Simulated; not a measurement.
A series in volume scale on LaSe

Periodic Kohn-Sham DFT of a crystal at fixed atoms, scaled to volume_scale times the given cell; pressure positive in compression, energy less spherical unpolarised free atoms, largest_vzz the field gradient of largest size among the nuclei. The results are calculated, by an electronic-structure code.

The cell before it is scaled or strained (space group Fm-3m, No. 225):
```
cell vectors (Å)
   0.0000     3.0240     3.0240
   3.0240     0.0000     3.0240
   3.0240     3.0240     0.0000
atoms (fractions of the cell vectors)
La  0.00000  0.00000  0.00000
Se  0.50000  0.50000  0.50000
```

Settings of every row: method frozen-core PAW; functional PBE; relativity scalar; k mesh 7x7x7; filling fermi-dirac; smearing width 0.02 eV; wave cutoff 420 eV; paw set soft_2.

Atom start moment: 0 on all atoms.

Limits: no spin-orbit coupling on heavy atoms.

| row | volume scale | V (Å³/atom) | pressure (GPa) |
| --- | --- | --- | --- |
| 1 | 0.95 | 26.271 | 6.634 |
| 2 | 0.975 | 26.962 | 4.241 |
| 3 | 1 | 27.653 | 2.152 |
| 4 | 1.025 | 28.345 | ? |
| 5 | 1.05 | 29.036 | -1.268 |

Question: what pressure should row 4 give?

Worked fit of pressure. Take u = (V_r/V)^(2/3) − 1 with V_r = 27.307 Å³ an atom, which is twice the finite (Eulerian) strain; such expansions in the strain, on which the Birch-Murnaghan equation of state is built, carry the rest volume and the bulk modulus. The shown rows have u = 0.02612, 0.00851, -0.00836, -0.0401. Least squares give pressure = 3.1635 + 124.027 × u + 337.29 × u² GPa; a straight line predicts inner rows, each left out in turn, worse (root mean square 0.23 against 0.0048 GPa). The rows lie off it by 0.001, -0.002, 0.002, 0.000. The pressure vanishes at u = -0.0276, or V = 28.48 Å³ an atom, and there the bulk modulus at fixed shape and fractions is B = −V dP/dV = (2/3)(1 + u) dP/du = 68.3 GPa. The withheld row has u = -0.02456, so the fit gives 3.1635 + 124.027 × (-0.02456) + 337.29 × (-0.02456)² = 0.321 GPa.

The calculation gave 0.326 GPa. The fit lies 0.005 GPa (1.5 % of the value, 0.063 % of the column's range) below it; its largest miss of a shown row is 0.002 GPa.

Time and hardware: 5 timed runs behind this (inputs of 2 atoms) took 7.1 to 24 s of wall time each (median 7.2 s), on one thread (processor not recorded). Launch command: `dft run input.yaml --threads 1 --pin off --max-ram 2048MiB --backend cpu --events-out ev --progress --plain --runs-dir out`. The program was a development build.
